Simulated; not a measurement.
**Ta: the effect of functional**

The system is Ta.

```
Ta
1.0
     2.84116    0.00000    0.00000
    -1.42058    2.46052    0.00000
     0.00000    0.00000    5.06081
Ta
2
Direct
  0.33333 0.66667 0.25000
  0.66667 0.33333 0.75000
```

This isn't the form of Ta at room conditions, which is bcc.

The cell isn't the ideal one: volume scaled by 0.94.

Alike in all runs:

| Quantity | Value |
| --- | --- |
| Program | unnamed code |
| Task | single point |
| Potentials or basis | all-electron LAPW, scalar-relativistic |
| Cutoff | 266 eV (chosen from the basis error) |
| Basis error allowed | 0.001 eV/atom |
| k mesh | 11 × 11 × 5 |
| Occupations | fermi-dirac, width 0.05 eV |
| Spin | no spin polarisation |

**Question.** One run gave: pressure -0.4 GPa. Which functional did it use?
A. PBEsol
B. r2SCAN
C. LDA

**Answer.** C.

| functional | pressure (GPa) |
| --- | --- |
| LDA | -0.4 |
| PBEsol | 4.8 |
| r2SCAN | 9.1 |

Wall times with 2 atoms in the input: LDA single point, 40 s; PBEsol single point, 41 s; r2SCAN single point, 48 s. They ran on one thread of Arm Neoverse N1. Each time covers all that its run computed. The hosts were shared, so the times are rough. The program was a development build.
